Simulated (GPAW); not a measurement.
Set up this calculation in GPAW 26.7.0, as an ASE script.

```yaml
Task: equation of state
Functional: r2SCAN
Potentials_or_basis: GPAW PAW data sets (gpaw-data 1.2.1)
Cutoff: 600 eV
Basis: pw
k_mesh: 10 × 10 × 10
Occupations: fermi-dirac, width 0.05 eV
Spin: no spin polarisation
Maxiter: 150
Eos_scales: "[0.94, 0.96, 0.98, 1.0, 1.02, 1.04, 1.06]"
```

Sn:

```
CELL_PARAMETERS angstrom
-1.89465 1.89465 1.89465
1.89465 -1.89465 1.89465
1.89465 1.89465 -1.89465
ATOMIC_POSITIONS crystal
Sn 0.00000 0.00000 0.00000
```

This isn't the form of Sn at room conditions, which is tetragonal (white tin).

These files were run (other wordings do the same):

run.py

```python
from ase import Atoms
from ase.eos import EquationOfState
from ase.io import Trajectory
from ase.units import GPa
from gpaw import GPAW, PW

atoms = Atoms(['Sn'],
              cell=[[-1.8946518192, 1.8946518192, 1.8946518192],
                    [1.8946518192, -1.8946518192, 1.8946518192],
                    [1.8946518192, 1.8946518192, -1.8946518192]],
              scaled_positions=[[0.0, 0.0, 0.0]],
              pbc=True)

traj = Trajectory('eos.traj', 'w')
volumes, energies = [], []
for x in [0.94, 0.96, 0.98, 1.0, 1.02, 1.04, 1.06]:
    a = atoms.copy()
    a.set_cell(atoms.cell * x**(1 / 3), scale_atoms=True)
    calc = GPAW(mode=PW(600),
                xc='MGGA_X_R2SCAN+MGGA_C_R2SCAN',
                kpts={'size': (10, 10, 10), 'gamma': True},
                occupations={'name': 'fermi-dirac', 'width': 0.05},
                nbands=14,
                convergence={'density': 1e-05, 'energy': 1e-05},
                maxiter=150,
                txt=f'eos-{x:.2f}.txt')
    a.calc = calc
    energies.append(a.get_potential_energy(force_consistent=True))
    volumes.append(a.get_volume())
    p = -a.get_stress()[:3].mean() / GPa
    calc.write(f'eos-{x:.2f}.gpw')
    traj.write(a)
    print(f'{x:.2f} {volumes[-1]:10.4f} A^3 {energies[-1]:14.6f} eV {p:9.3f} GPa', flush=True)

v0, e0, B = EquationOfState(volumes, energies, eos='birchmurnaghan').fit()
print(f'V0 = {v0:.4f} A^3, E0 = {e0:.6f} eV, B0 = {B / GPa:.2f} GPa')
```

Potentials or basis: GPAW PAW data sets (gpaw-data 1.2.1), pw.

Launch:

```bash
$ OMP_NUM_THREADS=1 python run.py
```

Results of the run:

| Item | Value |
| --- | --- |
| Equilibrium volume | 26.74 Å³/atom (rough: see the caveat) |
| Bulk modulus | 50 GPa (rough) |

Caveat: the PAW data sets were made with another functional, which shifts forces and pressure a little.

Wall time 3.7 min on 1 thread of Arm Neoverse V2, with other jobs on the host, peak memory 0.65 GiB.
